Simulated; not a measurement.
Runs of the program on TePd. The structure is hexagonal, space group P6_3/mmc (No. 194). The conventional cell has a = 4.152 Å, b = 4.152 Å, c = 5.672 Å, α = 90.00°, β = 90.00°, γ = 120.00°. Te (site symmetry -6m2) has 6 Pd at 2.79 Å as nearest neighbours. Pd (site symmetry -3m) has 6 Te at 2.79 Å and 2 Pd at 2.84 Å as nearest neighbours.

```csv
screening (1/Å),gap on the mesh (eV),pressure (GPa)
0.1,none,1.0
0.2,none,1.2
0.15,none,(a)
0.3,none,1.6
```

Alike in all rows: task single point; level HSE06 form with a typed share of exact exchange; potentials or basis built-in PAW; no spin polarisation; cell as given; k mesh 4 × 4 × 3; cutoff (eV) 420; smearing fermi-dirac 0.05 eV; the mesh is coarse, so values aren't converged.

Problem. Estimate the missing entries.

Solution. (a) 1.1.

Caveats: all runs use coarse meshes; the PAW data sets come from PBE, with cores solved anew for the run's functional, which leaves a small shift of forces and pressure; the thresholds are loose for stress.

A k mesh can miss the band edges, and the runs leave out spin-orbit coupling on Pd, Te.

A gap of «none» marks a metal or a gap under the smearing width.

Time and hardware: 4 timed runs behind this (inputs of 4 atoms) took 39 to 48 s of wall time each, on 2 threads of Intel Xeon at 2.7 GHz. Launch command: `dft run input.yaml --threads 2 --pin off --max-ram 5632MiB --backend cpu --events-out ev --progress --plain --runs-dir out`. The hosts were shared, so the times are rough. The program was a development build.
